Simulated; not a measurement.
NbRu under changes of volume

One of the cells (15.210 Å³/atom); the others are scaled copies at fixed shape and fractional positions:

```
Ru Nb
1.0
     3.00000    0.00000    0.00000
     0.00000    3.00000    0.00000
     0.00000    0.00000    3.38000
Ru Nb
1 1
Direct
  0.50000 0.50000 0.50000
  0.00000 0.00000 0.00000
```

```yaml
Program: an electronic-structure code
Functional: PBEsol
Potentials_or_basis: all-electron LAPW, scalar-relativistic
Cutoff: 275 eV (chosen from the basis error)
Basis_error_allowed: 0.0005 eV/atom
k_mesh: 9 × 9 × 8
Occupations: fermi-dirac, width 0.05 eV
Spin: no spin polarisation
```

```csv
volume (Å³/atom),energy over the lowest point (meV/atom),pressure (GPa)
14.297,81.02,23.8
14.602,42.97,16.7
14.906,17.59,10.4
15.210,3.64,4.6
15.514,0.00,-0.6
15.818,?,?
16.123,19.82,-9.5
```

Q: What does the run at 15.818 Å³/atom give?

A: Energy over the lowest point 5.69 meV/atom; pressure -5.3 GPa.

Worked out: A Birch-Murnaghan fit of order 3 (a polynomial in V^(-2/3)) to the other rows has its minimum at 15.48 Å³/atom with B0 = V·E''(V) = 253 GPa and B' = 4.1 at fixed shape and positions, which overstates the stiffness. It gives 5.65 meV/atom at 15.818 Å³/atom, against the run's 5.69, and -dE/dV = -5.3 GPa, against -5.3.

Energies are extrapolated to zero smearing.

The runs don't all hold the same shells in valence.

Cost: 7 timed runs behind this (PBEsol single point; inputs of 2 atoms) took 21 to 23 s of wall time each (median 23 s), on one thread of Arm Neoverse V2. Launch command: `dft run input.yaml --threads 1 --pin off --max-ram 3072MiB --backend cpu --events-out ev --progress --plain --runs-dir out`. The hosts were shared with other jobs. The program was a development build.
